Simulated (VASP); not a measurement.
The system is ZrGeTe.

```
Zr Ge Te
1.0
     3.86600    0.00000    0.00000
     0.00000    3.86600    0.00000
     0.00000    0.00000    8.59900
Zr Ge Te
2 2 2
Direct
  0.00000 0.50000 0.24900
  0.50000 0.00000 0.75100
  0.00000 0.00000 0.00000
  0.50000 0.50000 0.00000
  0.00000 0.50000 0.62800
  0.50000 0.00000 0.37200
```

| Item | Value |
| --- | --- |
| Program | VASP 6.6.1 |
| Task | relaxation of cell and atoms |
| Functional | PBEsol |
| Potentials or basis | VASP PAW PBE potentials, release 64 (Zr_sv, Ge_d, Te) |
| Cutoff | 600 eV |
| k mesh | 10 × 10 × 6 |
| Occupations | methfessel-paxton, width 0.1 eV |
| Spin | no spin polarisation |

At the start: pressure -1.1 GPa; volume 21.42 Å³/atom.

Problem. How do energy, volume and symmetry change on relaxing?

Solution. Over 11 steps the energy falls by 6.6 meV/atom and the volume is 21.09 Å³/atom (-1.5 %); space group P4/nmm (No. 129, to 0.05 Å).

The path:
```tsv
step	energy change (eV)	largest force (eV/Å)	pressure (GPa)	volume (Å³)
1	0.0000	0.4338	-1.14	128.52
2	-0.0231	0.2972	1.07	125.70
3	-0.0232	0.3057	0.93	125.88
4	-0.0365	0.0852	0.08	126.75
5	-0.0369	0.1114	-0.05	126.90
6	-0.0379	0.0403	-0.04	126.83
7	-0.0380	0.0278	0.01	126.79
8	-0.0385	0.0222	-0.04	126.78
9	-0.0394	0.0139	-0.13	126.76
10	-0.0391	0.0180	0.30	126.17
11	-0.0395	0.0018	0.04	126.53
```

Final structure:
```xyz
6
Lattice="3.8401 0.0000 0.0000 0.0000 3.8401 0.0000 0.0000 0.0000 8.5806" Properties=species:S:1:pos:R:3 pbc="T T T"
Zr    0.0000    1.9201    2.1277
Zr    1.9201    0.0000    6.4530
Ge    0.0000    0.0000    0.0000
Ge    1.9201    1.9201    0.0000
Te    0.0000    1.9201    5.3227
Te    1.9201    0.0000    3.2580
```

Caveat: the PAW data sets were made with another functional, which shifts forces and pressure a little.

Timing: the PBEsol cell relaxation behind this (6 atoms in its input) took 6.8 min of wall time on 4 MPI ranks of AMD EPYC 9R45 (Zen 5). The command was `mpirun -np 4 vasp_std > vasp.out`. The host was shared, so the time is rough.
